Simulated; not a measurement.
# TaNi3 (Fmmm): a series of runs

The runs below take TaNi3 through single point, equation of state, with LDA.

Everything below comes from runs of the program. Logs are shortened: lines on timing, memory, paths and dates and some standing lists are left out, and cuts for length are marked.

### Step 1. The crystal as given

The structure is orthorhombic, space group Fmmm (No. 69). The conventional cell has a = 5.093 Å, b = 5.102 Å, c = 7.409 Å, α = 90.00°, β = 90.00°, γ = 90.00°. Ta (site symmetry mmm) is surrounded by 12 Ni at 2.55 to 2.58 Å. Ni (site symmetry 222) has 8 Ni at 2.55 to 2.58 Å and 4 Ta at 2.58 Å as nearest neighbours. Around Ni (site symmetry mmm) lie 4 Ta at 2.55 Å and 8 Ni at 2.58 Å.

The cell comes from a database or a generator and needn't be the stable form of this composition.

### Step 2. Single point, LDA, collinear spin, ferromagnetic start, 11.31 Å³/atom (volume scaled by 0.94)

Contents of input.yaml:

```yaml
crystal:
  lattice:
    - [0.0, 2.4990692958, 3.6289201695]
    - [2.4944079872, 0.0, 3.6289201695]
    - [2.4944079872, 2.4990692958, 0.0]
  atoms:
    - { symbol: Ta, position: [0.0, 0.0, 0.0] }
    - { symbol: Ni, position: [0.75, 0.75, 0.75], spin: 1.0 }
    - { symbol: Ni, position: [0.25, 0.25, 0.25], spin: 1.0 }
    - { symbol: Ni, position: [0.5, 0.5, 0.5], spin: 1.0 }
hamiltonian:
  xc: lda
  pseudopotentials: { kind: paw }
magnetization:
  spin_polarized: true
kpoints:
  mp_grid: { grid: [8, 8, 8] }
scf:
  occupations: { method: fermi_dirac, width: 0.05 }
output:
  forces: true
  stress: true
  eigenvalues: true
  write_density: true
  write_potential: true
  elf: true
  volumetric_format: npy
```

Potentials or basis: built-in PAW.

Started as:

```sh
dft run input.yaml --threads 2 --pin off --max-ram 5632MiB --backend cpu --events-out ev --progress --plain --runs-dir out
```

The program printed:

```text
Warning: RAYON_NUM_THREADS=2 ignored (pool sized by the plan → 2); use --threads N
Engine: dft, aarch64-unknown-linux-gnu
Pseudopotentials: kind: paw
Pseudopotential: Ta, paw, valence charge 13, recommended cutoff 420 eV (normal), Ta.paw
Pseudopotential: Ni, paw, valence charge 18, recommended cutoff 420 eV (normal), Ni.paw
Functional definition: SPW92
  exchange = slater_x
  correlation = pw_c
Crystal: 4 atoms, lattice volume = 45.243 Å³
Basis set: ecut = 420 eV, 869 PW (Γ)
Bands: 42, of which v1, the nominal top of the filled ones, is band 34 counted from 1 (33 counted from 0)
Symmetry: 8 space group operations
Space group: Fmmm (ITA 69), of the structure as read, at distance tolerance 3.6e-5 Å
Magnetic group: BNS 69.521 (UNI 619), of the structure as read, at distance tolerance 3.6e-5 Å
k-points: 95 of 512
Non-local potential: Ta, projectors of the file, l = 0: 3, l = 1: 2, l = 2: 2, l = 3: 1
Non-local potential: Ni, projectors of the file, l = 0: 3, l = 1: 2, l = 2: 3, l = 3: 1
PAW form: soft (Blöchl's): semilocal exchange-correlation on the pseudo side does not see the compensation charge
PAW frozen core: Ta, regenerated for the run's functional, and the local potential with it (the file was generated under x = pbe(κ = 0.804, μ = 0.2195149727645171), c = pbe(β = 0.06672455060314922))
PAW frozen core: Ni, regenerated for the run's functional, and the local potential with it (the file was generated under x = pbe(κ = 0.804, μ = 0.2195149727645171), c = pbe(β = 0.06672455060314922))
PAW one-centre angular grid: Ta, 590 points (default); XC on 64 Gauss nodes
PAW one-centre angular grid: Ni, 590 points (default); XC on 64 Gauss nodes
Initial density: superposition of atomic densities (chi_scale 0.1, normalization cell)
Starting moments: Σ|m| = 3 μB on 3 of 4 sites
Initial wavefunctions: pseudopotential atomic-orbital guess
Functional: x = slater, c = lda
SCF iter   1: F=—  HF=-27002.246730 eV  |F-HF|=—  |Δ(HF+E_count)|=         —  Δρ=1.67e-1 (↑1.67e-1 ↓5.83e-2)  dr2=4.04e0  dr2_m=4.83e0  M=0.218 μB ∫|m|=0.361 μB  β_m=0.30  ethr=3.10e-3  ⟨swp⟩=5.7  Hψ=25630  notcnv=0  defer=23
Mixer restart at iter 1: flushing history
preconditioner: auto → Kerker (q_TF=auto, 2.913 Å⁻¹)  [metal: Δε(μ)=0.004 eV  Ē_g=11.823 eV  σ=0.050 eV  W_gap=0.02  n_scr=14 (ndim 8)  ℏωp=35.3 eV  f_vac=0.000  D(μ)=2.54/eV (n_scr^D=30)]
spin=Collinear: Kerker preconditioning applied to the charge; magnetization (m = ρ↑ − ρ↓) channel mixes plain (no charge-response kernel on spin).
SCF iter   2: F=—  HF=-27000.502833 eV  |F-HF|=—  |Δ(HF+E_count)|=    1.74e0  Δρ=9.90e-2 (↑6.86e-2 ↓9.90e-2)  dr2=1.13e0  dr2_m=2.75e0  M=0.117 μB ∫|m|=0.225 μB  β_m=0.44  ethr=3.10e-3  ⟨swp⟩=2.1  Hψ=13655  notcnv=0  defer=430
SCF iter   3: F=—  HF=-27002.597547 eV  |F-HF|=—  |Δ(HF+E_count)|=    2.09e0  Δρ=6.40e-2 (↑4.05e-2 ↓6.40e-2)  dr2=8.06e-1  dr2_m=1.05e0  M=0.075 μB ∫|m|=0.145 μB  β_m=0.72  ethr=1.69e-3  ⟨swp⟩=2.9  Hψ=13021  notcnv=0  defer=429
SCF iter   4: F=—  HF=-27004.555042 eV  |F-HF|=—  |Δ(HF+E_count)|=    1.96e0  Δρ=3.16e-2 (↑2.79e-2 ↓3.16e-2)  dr2=1.37e0  dr2_m=1.88e-3  M=0.001 μB ∫|m|=0.014 μB  β_m=0.72  ethr=1.20e-3  ⟨swp⟩=3.0  Hψ=13634  notcnv=0  defer=461
SCF iter   5: F=—  HF=-27004.379460 eV  |F-HF|=—  |Δ(HF+E_count)|=   1.76e-1  Δρ=1.17e-2 (↑1.17e-2 ↓1.07e-2)  dr2=1.29e-1  dr2_m=1.02e-3  M=0.001 μB ∫|m|=0.007 μB  β_m=0.58  ethr=1.20e-3  ⟨swp⟩=2.6  Hψ=12431  notcnv=0  defer=459
SCF iter   6: F=—  HF=-27004.361778 eV  |F-HF|=—  |Δ(HF+E_count)|=   1.77e-2  Δρ=5.93e-3 (↑5.93e-3 ↓4.51e-3)  dr2=2.13e-2  dr2_m=2.95e-4  M=0.000 μB ∫|m|=0.004 μB  β_m=0.79  ethr=1.93e-4  ⟨swp⟩=2.2  Hψ=12546  notcnv=0  defer=442
SCF iter   7: F=—  HF=-27004.371793 eV  |F-HF|=—  |Δ(HF+E_count)|=   1.00e-2  Δρ=1.67e-3 (↑4.78e-4 ↓1.67e-3)  dr2=7.05e-4  dr2_m=3.09e-4  M=-0.000 μB ∫|m|=0.002 μB  β_m=0.79  ethr=3.19e-5  ⟨swp⟩=2.0  Hψ=12159  notcnv=0  defer=442
SCF iter   8: F=—  HF=-27004.372407 eV  |F-HF|=—  |Δ(HF+E_count)|=   6.14e-4  Δρ=3.69e-4 (↑3.69e-4 ↓2.62e-4)  dr2=1.39e-4  dr2_m=4.32e-6  M=0.000 μB ∫|m|=0.000 μB  β_m=0.89  ethr=1.05e-6  ⟨swp⟩=2.0  Hψ=12537  notcnv=0  defer=442
SCF iter   9: F=—  HF=-27004.372398 eV  |F-HF|=—  |Δ(HF+E_count)|=   9.15e-6  Δρ=5.14e-5 (↑3.73e-5 ↓5.14e-5)  dr2=2.04e-6  dr2_m=1.76e-7  M=0.000 μB ∫|m|=0.000 μB  β_m=0.95  ethr=2.08e-7  ⟨swp⟩=2.3  Hψ=10595  notcnv=0  defer=442
SCF iter  10: F=—  HF=-27004.372398 eV  |F-HF|=—  |Δ(HF+E_count)|=   6.11e-8  Δρ=1.62e-5 (↑1.42e-5 ↓1.62e-5)  dr2=3.28e-7  dr2_m=3.65e-9  M=0.000 μB ∫|m|=0.000 μB  β_m=0.94  ethr=3.04e-9  ⟨swp⟩=2.0  Hψ=13633  notcnv=0  defer=442
SCF iter  11: F=—  HF=-27004.372398 eV  |F-HF|=—  |Δ(HF+E_count)|=   6.88e-9  Δρ=1.21e-5 (↑1.20e-5 ↓1.21e-5)  dr2=2.15e-7  dr2_m=4.73e-11  M=0.000 μB ∫|m|=0.000 μB  β_m=0.92  ethr=4.90e-10  ⟨swp⟩=2.3  Hψ=11954  notcnv=0  defer=442
SCF iter  12: F=—  HF=-27004.372398 eV  |F-HF|=—  |Δ(HF+E_count)|=   2.25e-8  Δρ=3.70e-6 (↑3.68e-6 ↓3.70e-6)  dr2=1.76e-8  dr2_m=2.35e-12  M=-0.000 μB ∫|m|=0.000 μB  β_m=0.80  ethr=3.21e-10  ⟨swp⟩=2.1  Hψ=9692  notcnv=0  defer=442
SCF iter  13: F=-27004.372398 eV  HF=-27004.372398 eV  |F-HF|=2.53e-8  |Δ(HF+E_count)|=   1.14e-9  Δρ=4.68e-6 (↑4.56e-6 ↓4.68e-6)  dr2=2.77e-8  dr2_m=2.57e-12  M=-0.000 μB ∫|m|=0.000 μB  ethr=2.62e-11  ⟨swp⟩=11.5  Hψ=50581  notcnv=0
SCF 1 converged in 13 iterations: F = -27004.372398 eV  dr2 = 2.77e-8
WARN: the starting moments were not kept: the SCF closed with an absolute magnetisation of 9.4e-7 μB, where they sum to 3 μB in size (3 sites). That is at most 0.1 of that sum. Measured as dr2_m measures the in/out step, that magnetisation stands 6.5e-13 eV from none, at or under the dr2_threshold of 1.0e-7 eV: it is no larger than a step whose dr2_m would equal this threshold. The system may hold no moment; this SCF shows only that its start led to no more than that. To try another start: raise the starting moments (crystal.atoms[].spin, magnetization.per_species, magnetization.initial_magnetization, or on a non-collinear deck that types none of these the spinor_matrix: blocks that start its atoms; where the total moment is fixed, keep their sum and leave initial_magnetization as it is; typed ones take the place of any that the run laid by itself, positive ones on a crystal's lanthanoids without a Hubbard term where scf.initial_density.shell_occupations: [] is typed) or, if the notice of its spin-set hold's release reads "site moments contracting" or "site moments show no strong build", lengthen the hold (scf.mixing.spin_hold: { on: { confirm: 4 } }). Each may lead to a state that holds a moment. A second SCF, from the converged charge density, with the starting moments and any scf.initial_density.shell_occupations laid on it anew, would have followed, and was not run: the deck does not ask for one (magnetization.retry_lost_moments is false, the default). To let it run, set magnetization.retry_lost_moments: true and run the deck again, where that key's refused combinations let it; where memory then withholds it, that run's warning says so.
SCF converged after 13 iterations
Magnetization: -0.0000 μB (33.5000 up, 33.5000 down)
Absolute magnetization: 0.0000 μB (∫|ρ↑−ρ↓|, with the PAW one-centre terms)
Spin contamination: 0.0000 ħ² per cell (⟨S²⟩ above its minimum at these occupations)
Per-site moments (μB) at R_I (Å): [(-1.3956720290397719e-7, 1.02894329472), (1.0478464732219888e-7, 1.02894329472), (1.0478464730794621e-7, 1.02894329472), (-4.116902651884507e-7, 1.02894329472)]
Free energy (F): -27004.372398 eV
Harris-Foulkes:  -27004.372398 eV  (|F-HF|=2.53e-8)
Internal energy: -27004.360965 eV  (E = F + TS)
E sigma→0 (E₀):  -27004.366681 eV
Entropy (-TS):   -0.011433 eV (-2.858 meV/atom)
Fermi energy:    20.865441 eV
--- Per-component energies (eV) ---
  E_band       = -801.946871
  E_kinetic    = 1228.077518
  E_local      = -11010.333095  (includes V_loc(G=0)·N_el)
  E_nonlocal   = 1932.491612
  E_hartree    = 4639.681192
  E_xc         = -476.411981
  E_vxc        = -540.156825  (∫ρ·V_xc dr)
  E_paw        = -12836.418769  (= ΣΔE_a)
  E_vpaw       = -1691.399778  (= ΣTr[D̂ρ^β])
  E_aug_tail   = 0.001370  (compensation charges beyond the density's cutoff)
  E_ewald      = -10483.010076
  E_core_change = 1.561264  (= ΣΔE_core)
  E_smearing   = -0.011433  (= −TS)
  E_closure    = -0.000000  (closes the sum)
  Σ components = -27004.372398   (vs F -27004.372398, Δ=0.00e0)
--- Forces (eV/Å), atoms counted from 1 ---
  atom   1  Ta     0.00000000     0.00000000    -0.00000000
  atom   2  Ni     0.00000000     0.00000000     0.00000000
  atom   3  Ni    -0.00000000    -0.00000000     0.00000000
  atom   4  Ni     0.00000000    -0.00000000     0.00000000
  max |Σ_I F_I| component: 1.14e-28 eV/Å
--- Stress (GPa, compression-positive) ---
        6.344909      -0.000000       0.000000
       -0.000000       5.828224       0.000000
        0.000000       0.000000       6.270102
  P = ⅓ Tr σ = 6.1477 GPa (61.477 kbar)
--- Band table (eV; the first three rows and the last of 190) ---
  k-point 0 ↑: bands = ["-81.7881", "-81.7567", "-81.7413", "-47.0024", "-42.7253", "-42.7198", "-42.6701", "-42.6304", "-42.6089", "-42.6083", "-42.5014", "-42.4995", "-42.3953", "-13.5702", "-13.5659", "-13.5639", "11.2394", "15.4392", "16.0472", "16.2703", "17.1076", "17.7620", "17.7760", "17.9557", "17.9638", "18.3894", "18.7233", "18.7391", "19.2478", "19.5142", "19.9111", "20.5511", "22.1026", "22.1140", "22.3157", "22.3174", "23.1391", "25.0014", "29.0993", "29.1113", "29.8986", "31.5820"]
  k-point 1 ↑: bands = ["-81.7872", "-81.7566", "-81.7422", "-47.0026", "-42.7266", "-42.7210", "-42.6674", "-42.6289", "-42.6052", "-42.6041", "-42.5057", "-42.5038", "-42.3960", "-13.5833", "-13.5709", "-13.5653", "11.5386", "15.5960", "16.1590", "16.3894", "17.1395", "17.4206", "17.5375", "18.0956", "18.2206", "18.4255", "18.6897", "18.8023", "19.3333", "19.5137", "19.8576", "20.4280", "21.0293", "21.9044", "22.2282", "22.4143", "24.2072", "24.2888", "28.1585", "29.6075", "29.8910", "30.6261"]
  k-point 2 ↑: bands = ["-81.7851", "-81.7562", "-81.7446", "-47.0033", "-42.7299", "-42.7230", "-42.6595", "-42.6268", "-42.5953", "-42.5917", "-42.5186", "-42.5155", "-42.3974", "-13.6271", "-13.5724", "-13.5666", "12.3849", "16.0061", "16.3754", "16.7330", "17.1066", "17.1859", "17.3808", "18.0949", "18.2162", "18.5028", "18.7858", "18.8994", "19.3305", "19.4902", "19.5317", "19.9250", "20.1829", "21.3495", "22.3776", "22.4866", "23.3490", "24.7049", "26.6015", "28.8038", "30.5954", "31.4603"]
  k-point 94 ↓: bands = ["-81.7806", "-81.7641", "-81.7414", "-47.0066", "-42.7345", "-42.7294", "-42.6474", "-42.6287", "-42.5966", "-42.5965", "-42.5040", "-42.5020", "-42.4128", "-13.5998", "-13.5636", "-13.5616", "13.7999", "14.7238", "14.9626", "16.0292", "16.3061", "16.3089", "17.1460", "17.4555", "18.6972", "19.2855", "19.2877", "19.2949", "19.8541", "19.8584", "20.0015", "20.0521", "20.5501", "22.7299", "23.6383", "23.7083", "23.7163", "24.1268", "24.1328", "24.7991", "32.2214", "32.5530"]
```

Run time: 34 s. Hardware: 2 threads of Arm Neoverse N1, shared host; peak memory 0.58 GiB.

What came out:

```
Free energy            : -27004.3724 eV
Pressure               : 6.1 GPa
Band gap on the k mesh : none (metal or under the smearing width)
Net moment             : 0.00 μB per cell
Absolute moment        : 0.00 μB per cell
```

Caveat: the PAW data sets come from PBE, with cores solved anew for the run's functional, which leaves a small shift of forces and pressure; the starting moments weren't kept.

### Step 3. Single point, LDA, collinear spin, ferromagnetic start, 11.55 Å³/atom (volume scaled by 0.96)

input.yaml: that of step 2 with these lines changed.

```diff
@@ -2,5 +2,5 @@
   lattice:
-    - [0.0, 2.4990692958, 3.6289201695]
-    - [2.4944079872, 0.0, 3.6289201695]
-    - [2.4944079872, 2.4990692958, 0.0]
+    - [0.0, 2.5166689552, 3.6544767874]
+    - [2.5119748194, 0.0, 3.6544767874]
+    - [2.5119748194, 2.5166689552, 0.0]
   atoms:
@@ -23,5 +23 @@
   eigenvalues: true
-  write_density: true
-  write_potential: true
-  elf: true
-  volumetric_format: npy
```

Potentials or basis: built-in PAW.

Started as:

```sh
dft run input.yaml --threads 2 --pin off --max-ram 5632MiB --backend cpu --events-out ev --progress --plain --runs-dir out
```

Run time: 28 s. Hardware: 2 threads of Arm Neoverse N1, shared host; peak memory 0.58 GiB.

It converged, with:

- Free energy: -27004.3913 eV
- Pressure: 0.3 GPa
- Band gap on the k mesh: none (metal or under the smearing width)
- Net moment: 0.00 μB per cell
- Absolute moment: 0.00 μB per cell

Caveat: the PAW data sets come from PBE, with cores solved anew for the run's functional, which leaves a small shift of forces and pressure; the starting moments weren't kept.

### Step 4. Single point, LDA, collinear spin, ferromagnetic start, 11.79 Å³/atom (volume scaled by 0.98)

input.yaml: that of step 3 with these lines changed.

```diff
@@ -2,5 +2,5 @@
   lattice:
-    - [0.0, 2.5166689552, 3.6544767874]
-    - [2.5119748194, 0.0, 3.6544767874]
-    - [2.5119748194, 2.5166689552, 0.0]
+    - [0.0, 2.5340258413, 3.679680872]
+    - [2.5292993311, 0.0, 3.679680872]
+    - [2.5292993311, 2.5340258413, 0.0]
   atoms:
```

Started as:

```sh
dft run input.yaml --threads 2 --pin off --max-ram 5632MiB --backend cpu --events-out ev --progress --plain --runs-dir out
```

It took 28 s on 2 threads of Arm Neoverse N1, shared host; peak memory 0.58 GiB.

Results (log left out):

```yaml
Free_energy: -27004.3769 eV
Pressure: -5.0 GPa
Band_gap_on_the_k_mesh: none (metal or under the smearing width)
Net_moment: 0.00 μB per cell
Absolute_moment: 0.00 μB per cell
```

Caveat: the PAW data sets come from PBE, with cores solved anew for the run's functional, which leaves a small shift of forces and pressure; the starting moments weren't kept.

### Step 5. Single point, LDA, collinear spin, ferromagnetic start, 12.03 Å³/atom

input.yaml: that of step 4 with these lines changed.

```diff
@@ -2,5 +2,5 @@
   lattice:
-    - [0.0, 2.5340258413, 3.679680872]
-    - [2.5292993311, 0.0, 3.679680872]
-    - [2.5292993311, 2.5340258413, 0.0]
+    - [0.0, 2.5511481569, 3.7045443348]
+    - [2.5463897099, 0.0, 3.7045443348]
+    - [2.5463897099, 2.5511481569, 0.0]
   atoms:
```

Started as:

```sh
dft run input.yaml --threads 2 --pin off --max-ram 5632MiB --backend cpu --events-out ev --progress --plain --runs-dir out
```

Wall time 28 s (2 threads of Arm Neoverse N1, shared host); peak memory 0.59 GiB.

Results (log left out):

```yaml
Free_energy: -27004.3327 eV
Pressure: -9.6 GPa
Band_gap_on_the_k_mesh: none (metal or under the smearing width)
Net_moment: 0.00 μB per cell
Absolute_moment: 0.00 μB per cell
```

Caveat: the PAW data sets come from PBE, with cores solved anew for the run's functional, which leaves a small shift of forces and pressure; the starting moments weren't kept.

### Step 6. Single point, LDA, collinear spin, ferromagnetic start, 12.27 Å³/atom (volume scaled by 1.02)

input.yaml: that of step 5 with these lines changed.

```diff
@@ -2,5 +2,5 @@
   lattice:
-    - [0.0, 2.5511481569, 3.7045443348]
-    - [2.5463897099, 0.0, 3.7045443348]
-    - [2.5463897099, 2.5511481569, 0.0]
+    - [0.0, 2.5680436702, 3.729078456]
+    - [2.5632537094, 0.0, 3.729078456]
+    - [2.5632537094, 2.5680436702, 0.0]
   atoms:
```

Potentials or basis: built-in PAW.

Started as:

```sh
dft run input.yaml --threads 2 --pin off --max-ram 5632MiB --backend cpu --events-out ev --progress --plain --runs-dir out
```

Wall time 29 s (2 threads of Arm Neoverse N1, shared host); peak memory 0.59 GiB.

The run converged. Its results:

```
Free energy            : -27004.2620 eV
Pressure               : -13.8 GPa
Band gap on the k mesh : none (metal or under the smearing width)
Net moment             : 0.00 μB per cell
Absolute moment        : 0.00 μB per cell
```

Caveat: the PAW data sets come from PBE, with cores solved anew for the run's functional, which leaves a small shift of forces and pressure; the starting moments weren't kept.

### Step 7. Single point, LDA, collinear spin, ferromagnetic start, 12.51 Å³/atom (volume scaled by 1.04)

input.yaml: that of step 6 with these lines changed.

```diff
@@ -2,5 +2,5 @@
   lattice:
-    - [0.0, 2.5680436702, 3.729078456]
-    - [2.5632537094, 0.0, 3.729078456]
-    - [2.5632537094, 2.5680436702, 0.0]
+    - [0.0, 2.5847197457, 3.7532939297]
+    - [2.5798986804, 0.0, 3.7532939297]
+    - [2.5798986804, 2.5847197457, 0.0]
   atoms:
```

Started as:

```sh
dft run input.yaml --threads 2 --pin off --max-ram 5632MiB --backend cpu --events-out ev --progress --plain --runs-dir out
```

Wall time 30 s (2 threads of Arm Neoverse N1, shared host); peak memory 0.6 GiB.

The run converged. Its results:

```yaml
Free_energy: -27004.1677 eV
Pressure: -17.5 GPa
Band_gap_on_the_k_mesh: none (metal or under the smearing width)
Net_moment: 0.00 μB per cell
Absolute_moment: 0.00 μB per cell
```

Caveat: the PAW data sets come from PBE, with cores solved anew for the run's functional, which leaves a small shift of forces and pressure; the starting moments weren't kept.

### Step 8. Single point, LDA, collinear spin, ferromagnetic start, 12.75 Å³/atom (volume scaled by 1.06)

input.yaml: that of step 7 with these lines changed.

```diff
@@ -2,5 +2,5 @@
   lattice:
-    - [0.0, 2.5847197457, 3.7532939297]
-    - [2.5798986804, 0.0, 3.7532939297]
-    - [2.5798986804, 2.5847197457, 0.0]
+    - [0.0, 2.6011833727, 3.777200905]
+    - [2.5963315991, 0.0, 3.777200905]
+    - [2.5963315991, 2.6011833727, 0.0]
   atoms:
@@ -23 +23,5 @@
   eigenvalues: true
+  write_density: true
+  write_potential: true
+  elf: true
+  volumetric_format: npy
```

Started as:

```sh
dft run input.yaml --threads 2 --pin off --max-ram 5632MiB --backend cpu --events-out ev --progress --plain --runs-dir out
```

Wall time 36 s (2 threads of Arm Neoverse N1, shared host); peak memory 0.6 GiB.

The run converged. Its results:

```
Free energy            : -27004.0524 eV
Pressure               : -20.8 GPa
Band gap on the k mesh : none (metal or under the smearing width)
Net moment             : 0.00 μB per cell
Absolute moment        : 0.00 μB per cell
```

Caveat: the PAW data sets come from PBE, with cores solved anew for the run's functional, which leaves a small shift of forces and pressure; the starting moments weren't kept.

### Step 9. Equation of state, LDA, collinear spin, ferromagnetic start

Potentials or basis: built-in PAW.

This step only gathers the single runs of the series.

Results:

```yaml
Equilibrium_volume: 11.56 Å³/atom
Bulk_modulus_at_fixed_shape_and_positions: 265 GPa
Pressure_derivative_of_the_bulk_modulus: 4.6
```

Energy against volume, from the lowest point:
| volume (Å³/atom) | energy (meV/atom) |
| --- | --- |
| 11.311 | 4.74 |
| 11.551 | 0.00 |
| 11.792 | 3.61 |
| 12.033 | 14.66 |
| 12.273 | 32.33 |
| 12.514 | 55.91 |
| 12.755 | 84.75 |

Caveat: the cell was scaled at fixed shape and fractional positions, which overstates the stiffness of a crystal with free parameters, most of all of layers and chains.
